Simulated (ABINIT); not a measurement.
Crystal: YSb.

```
Sb Y
1.0
     0.00000    3.09500    3.09500
     3.09500    0.00000    3.09500
     3.09500    3.09500    0.00000
Sb Y
1 1
Direct
  0.00000 0.00000 0.00000
  0.50000 0.50000 0.50000
```

Program: ABINIT 10.8.3 (patched build). Alike in all runs: cell as given; cutoff (eV) 408; smearing fermi-dirac 0.05 eV. Hardware: 1 thread of Arm Neoverse V1 (shared host).

Q: Order these runs on this cell by their wall time, lowest first.
A. task single point; level PBEsol; potentials or basis JTH PAW PBE v2.0; spin off; k mesh 6 × 6 × 6
B. task band structure; level LDA-PZ; potentials or basis JTH PAW LDA v2.0; spin SOC, no magnetisation; k mesh 8 × 8 × 8
C. task band structure; level AM05; potentials or basis JTH PAW PBE v2.0; spin off; k mesh 8 × 8 × 8

A: A (18 s), C (89 s), B (400 s).
